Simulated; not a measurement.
MgO$_{2}$ (R-3m), clamped-ion strain scan

Level of theory: DFT PBEsol, scalar-relativistic, plane waves, PAW. Cutoff 420 eV, Γ-centred 12×12×12 k-points, Gaussian smearing of 0.05 eV. No spin polarisation. Energies are free energies at this smearing, counted from the undisturbed cell; pressure is positive in compression.

Reference structure (as given, not relaxed at this level; it stands at -4.8 GPa, and it needn't be the usual structure):

```
CELL_PARAMETERS angstrom
1.60476 0.92651 3.49398
-1.60476 0.92651 3.49398
0.00000 -1.85302 3.49398
ATOMIC_POSITIONS crystal
Mg 0.00000 0.00000 0.00000
O 0.42879 0.42879 0.42879
O 0.57121 0.57121 0.57121
```

The cell is strained by ε times the Voigt pattern (1, -1, 0, 0, 0, 0) (xx, yy, zz, yz, xz, xy; engineering shear) with fractional coordinates fixed.

| ε | ΔE (meV/atom) | stress summed along the pattern (GPa, tension positive) | gap on the mesh (eV) |
| --- | --- | --- | --- |
| -0.0600 | 35.5 | -18.94 | 2.03 |
| -0.0450 | 19.8 | -14.01 | 2.10 |
| -0.0300 | 8.7 | -9.22 | 2.15 |
| -0.0150 | 2.2 | -4.56 | 2.20 |
| 0.0000 | 0.0 | 0.00 | 2.23 |
| 0.0150 | 2.1 | 4.47 | 2.20 |
| 0.0300 | 8.5 | 8.87 | 2.16 |
| 0.0450 | 19.0 | 13.22 | 2.13 |
| 0.0525 | 25.8 | 15.37 | 2.11 |
| 0.0600 | 33.7 | 17.52 | 2.09 |

Timing: 10 of the runs behind this (PBEsol single point; inputs of 3 atoms) needed 3.6 to 12 s of wall time each (median 8.6 s), on one thread of Intel Xeon at 2.7 GHz. Launch command: `dft run input.yaml --threads 1 --pin off --max-ram 2560MiB --backend cpu --events-out ev --progress --plain --runs-dir out`. The hosts were shared, so the times are rough. The program was a development build.
